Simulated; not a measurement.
**Time and memory for K₂SnCl₆**

```yaml
crystal:
  lattice:
    - [7.1026018455, 0.0, 0.0]
    - [0.0, 7.1793157, 0.0]
    - [-7.0460239717, 0.0, 10.0286451453]
  atoms:
    - { symbol: K, position: [0.73848886, 0.45215249, 0.7491723] }
    - { symbol: K, position: [0.26151114, 0.54784751, 0.2508277] }
    - { symbol: K, position: [0.73848886, 0.04784751, 0.2491723] }
    - { symbol: K, position: [0.26151114, 0.95215249, 0.7508277] }
    - { symbol: Sn, position: [0.0, 0.5, 0.5] }
    - { symbol: Sn, position: [0.0, 0.0, 0.0] }
    - { symbol: Cl, position: [0.77478333, 0.72325617, 0.97374686] }
    - { symbol: Cl, position: [0.69244536, 0.20005658, 0.96867172] }
    - { symbol: Cl, position: [0.77478333, 0.77674383, 0.47374686] }
    - { symbol: Cl, position: [0.22521667, 0.22325617, 0.52625314] }
    - { symbol: Cl, position: [0.69244536, 0.29994342, 0.46867172] }
    - { symbol: Cl, position: [0.30755464, 0.70005658, 0.53132828] }
    - { symbol: Cl, position: [0.8168755, 0.00357543, 0.75945741] }
    - { symbol: Cl, position: [0.30755464, 0.79994342, 0.03132828] }
    - { symbol: Cl, position: [0.1831245, 0.99642457, 0.24054259] }
    - { symbol: Cl, position: [0.22521667, 0.27674383, 0.02625314] }
    - { symbol: Cl, position: [0.1831245, 0.50357543, 0.74054259] }
    - { symbol: Cl, position: [0.8168755, 0.49642457, 0.25945741] }
kpoints:
  mp_grid: { grid: [5, 4, 3] }
scf:
  occupations: { method: fermi_dirac, width: 0.02 }
hamiltonian:
  xc: pbe
  pseudopotentials: { kind: paw }
output:
  forces: true
  stress: true
  populations: true
  efg:
    quadrupole_moments_barn: { K: 0.0603, Sn: -0.132, Cl: -0.08112 }
    contact_densities: true
```

The quadrupole moment typed for Sn is that of the 23.9 keV Mössbauer state of ¹¹⁹Sn; the ground state has I = 1/2 and no quadrupole moment.

```sh
dft run input.yaml --threads 1 --pin off --max-ram 2560MiB --backend cpu --events-out ev --progress --plain --runs-dir out
```

It runs on 1 thread of Arm Neoverse V2 (aarch64; 8 cores open to the job, memory cap 2.5 GiB, no GPU), a shared host with a load of 0.7 a core.

Task: Estimate the wall time and the peak memory.

Result: About 82 s of wall time (82 s of CPU time) and 1.2 GiB. The run holds 148 valence electrons in 92 bands, about 9975 plane waves a k-point and 24 irreducible k-points, and took 6 SCF iterations. Times on a shared host vary by tens of per cent.
